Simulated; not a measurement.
## CdTe (F-43m): r²SCAN against PBEsol

```yaml
crystal:
  lattice:
    - [0.00000, 3.27788, 3.27788]
    - [3.27788, 0.00000, 3.27788]
    - [3.27788, 3.27788, 0.00000]
  atoms:
    - { symbol: Cd, position: [0.00000, 0.00000, 0.00000] }
    - { symbol: Te, position: [0.75000, 0.75000, 0.75000] }
```

This cell (35.22 Å³ an atom) was relaxed by PAW under r²SCAN, and each functional gets its own cell relaxed so. Quantity: elastic moduli (Hill averages, relaxed ions; θ_D from sound speeds over directions).

Runs: (1) r²SCAN, all-electron LAPW, scalar-relativistic; k mesh 6×6×6, strains of ±0.008, fixed occupations, basis error target 0.5 meV/atom. (2) PBEsol, all-electron LAPW, scalar-relativistic; k mesh 6×6×6, strains of ±0.005, fixed occupations, basis error target 1 meV/atom.

Under r²SCAN: B = 40.5 GPa, G = 14.1 GPa, C11 = 51.8 GPa, C44 = 19.9 GPa, ν = 0.344, θ_D = 159 K.

Which way does PBEsol move the volume, and by how much?

a = 6.489 Å, 34.16 Å³ an atom: 3.0 % smaller.

What does PBEsol give for these quantities?

```tsv
quantity	r²SCAN	PBEsol	change
B	40.5 GPa	41.5 GPa	+2 %
G	14.1 GPa	14.2 GPa	under 1 %
C11	51.8 GPa	53.0 GPa	+2 %
C44	19.9 GPa	19.8 GPa	under 1 %
ν	0.344	0.346	under 1 %
θ_D	159 K	159 K	under 1 %
```

Keep in mind: constants at zero field, no piezoelectric stiffening.

Wall-clock times with 2 atoms in the input: r2SCAN elastic-constant run, 5.5 min on one thread of Intel Xeon Platinum 8488C (Sapphire Rapids); PBEsol elastic-constant run, 6.5 min on one thread of Arm Neoverse V2. Each time covers all that its run computed. The hosts were shared, and the program was a development build.
